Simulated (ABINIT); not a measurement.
# SnS in ABINIT: the effect of functional

Crystal: SnS.

```
CELL_PARAMETERS angstrom
2.07400 -5.74000 0.00000
2.07400 5.74000 0.00000
0.00000 0.00000 4.17700
ATOMIC_POSITIONS crystal
Sn 0.12000 0.88000 0.75000
Sn 0.88000 0.12000 0.25000
S 0.34900 0.65100 0.75000
S 0.65100 0.34900 0.25000
```

Measurements of this composition are mostly on another form, of space group No. 62.

Alike in all runs:

```yaml
Program: ABINIT 10.8.3 (patched build)
Task: single point
Potentials_or_basis: JTH PAW PBE v2.0
Cutoff: 707 eV
k_mesh: 7 × 7 × 7
Occupations: fermi-dirac, width 0.05 eV
Spin: no spin polarisation
```

```tsv
functional	gap on the mesh (eV)	pressure (GPa)	largest force (eV/Å)
LDA	0.80	-5.9	0.54
PBEsol	0.78	-4.5	0.47
RPBE	0.87	0.1	0.38
BLYP	0.97	2.6	0.35
AM05	0.81	-4.1	0.51
revPBE	0.86	-0.4	0.39
PW91	?	?	?
WC	0.79	-4.4	0.45
```

Problem. What does the run with functional PW91 give?

Solution. gap on the mesh 0.86 eV; pressure -1.7 GPa; largest force 0.41 eV/Å.

Caveats: the PAW data sets were made with another functional, which shifts forces and pressure a little; spin-orbit coupling is left out, which moves the levels of the heavy elements; an odd mesh through Γ misses points on the zone boundary, where band edges often lie; the cell was measured hot, at 905 K.

Runs at the PBE level aren't shown here.

Cost: 8 timed runs behind this (inputs of 4 atoms) needed 4.8 to 6.9 min of wall time each (median 5.2 min), on one thread of Arm Neoverse V1 or Intel Xeon Platinum 8259CL (Skylake/Cascade Lake). Among them: LDA single point, 4.8 min; PBEsol single point, 5 min; revPBE single point, 5.3 min; PW91 single point, 6.9 min. This isn't a like-for-like benchmark. The hosts were shared with other jobs, which can slow a run.
